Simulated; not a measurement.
Si with phosphorus replacing Si: Gradients around a point defect

Defect: phosphorus replacing Si, cell charge +1, 54 atoms; a supercell of Si (diamond type, Fd-3m) built from an entry of the Crystallography Open Database (COD) (the entry's cell lengths or inner coordinates differ somewhat from later room-temperature determinations), with all atoms left at the host's positions.

Space group F-43m (No. 216); a = 16.2814 Å.

```
site  Wyckoff  site symmetry       x       y       z
   P       4d           -43m  0.2500  0.7500  0.2500
 Si2      48h            ..m  0.4167  0.7500  0.4167
 Si5      16e            .3m  0.5833  0.5833  0.4167
 Si9      16e            .3m  0.9167  0.4167  0.5833
Si15      24g           2.mm  0.7500  0.4167  0.7500
Si28      16e            .3m  0.1667  0.8333  0.1667
Si30      24f           2.mm  0.5000  0.8333  0.5000
Si32      48h            ..m  0.5000  0.6667  0.3333
Si41       4b           -43m  0.5000  0.5000  0.5000
Si45      16e            .3m  0.8333  0.3333  0.6667
```

One atom of each set is listed; the run and its k-mesh use a cell of 54 atoms with edges of 11.51, 11.51, 11.51 Å.

Method: Kohn–Sham DFT, PBE, plane waves and PAW, scalar-relativistic, 420 eV cutoff, Γ-centred 2×2×2 k-points, Fermi–Dirac smearing 0.01 eV, cell charge +1.

V_zz is the principal component of the electric field gradient with the largest magnitude, and η = (V_xx − V_yy)/V_zz.

(1) What gradients do the nuclei at and around the defect feel?

Answers

(1) The run is not spin-polarised.

| site | atoms alike | distance (Å) | to the next image (Å) | V_zz (10²¹ V/m²) | η |
| --- | --- | --- | --- | --- | --- |
| P | 1 | 0.00 | 11.51 | 0.00 | – |
| Si28 | 4 | 2.35 | 9.69 | 5.01 | 0.00 |
| Si2 | 12 | 3.84 | 7.68 | 0.73 | 0.29 |
| Si32 | 12 | 4.50 | 8.03 | -0.21 | 0.74 |
| Si15 | 6 | 5.43 | 8.58 | -0.078 | 0.72 |
| Si30 | 6 | 5.91 | 5.91 | 0.50 | 0.81 |
| Si5 | 4 | 6.65 | 6.65 | -0.16 | 0.00 |
| Si9 | 4 | 6.65 | 6.65 | -0.17 | 0.00 |
| Si45 | 4 | 7.05 | 7.05 | 0.064 | 0.00 |
| Si41 | 1 | 7.05 | 7.05 | 0.00 | – |

In the pure host every site is cubic and has no gradient, so all of these come from the defect and its images.

The impurity has 4 Si at 2.35 Å.

The defect repeats with the cell of 54 atoms, so it feels its images. Si30, Si5, Si9, Si45 and Si41 lie about as near to a second image as to the first, so V_zz and η there (zeros too) aren't those beside a lone defect. A uniform background compensates the cell's charge. With a gap of 0.4 eV on this mesh, small gradients can still move by 0.1 × 10²¹ V/m² or more as the k-mesh gets denser. The neighbours have not yet relaxed around the defect (largest force 0.29 eV/Å), so a real crystal will differ.

Hardware: 1 thread of Arm Neoverse V2 (aarch64; 8 cores open to the job, memory cap 3.0 GiB, no GPU), a shared host with a load of 0.3 a core. Wall time 62 s, CPU time 62 s, peak memory 1.6 GiB.
